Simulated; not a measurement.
**In: the effect of target pressure**

Crystal: In.

```
CELL_PARAMETERS angstrom
3.33548 0.00000 0.00000
-1.66774 2.88861 0.00000
0.00000 0.00000 5.50914
ATOMIC_POSITIONS crystal
In 0.66667 0.33333 0.75000
In 0.33333 0.66667 0.25000
```

This isn't the form of In at room conditions, which is tetragonal.

Alike in all runs:

- Program: an electronic-structure code
- Task: relaxation of cell and atoms
- Functional: PBEsol
- Potentials or basis: built-in PAW
- Cutoff: 420 eV (not typed: the program's choice for these potentials)
- k mesh: 9 × 9 × 5
- Occupations: fermi-dirac, width 0.05 eV
- Spin: no spin polarisation

Each run relaxes the cell or the atoms first.

```tsv
target pressure	relaxed volume (Å³/atom)
0 GPa	25.60
2 GPa	24.58
5 GPa	23.41
10 GPa	22.00
20 GPa	?
30 GPa	18.84
```

Problem. What does the run with target pressure 20 GPa give?

Solution. Relaxed volume 20.11 Å³/atom.

Worked out: In Murnaghan's law V^(-B') rises as a straight line in P. The other rows fit best with B' = 4.4, V0 = 25.58 Å³/atom and B0 = 46 GPa, which gives 20.09 Å³/atom at 20 GPa, against the run's 20.11.

Caveats: the plane-wave basis is chosen anew once the cell has moved, so the energies of steps on either side of that aren't comparable; the PAW data sets come from PBE, with cores solved anew for the run's functional, which leaves a small shift of forces and pressure; the volume moved by over 15 % (some runs).

Cost: 6 timed runs behind this (PBEsol cell relaxation; inputs of 2 atoms) needed 7.6 to 16 s of wall time each (median 10 s), on 2 threads of Intel Xeon Platinum 8259CL (Skylake/Cascade Lake). Launch command: `dft run input.yaml --threads 2 --pin off --max-ram 5632MiB --backend cpu --events-out ev --progress --plain --runs-dir out`. The hosts were shared with other jobs. The program was a development build.
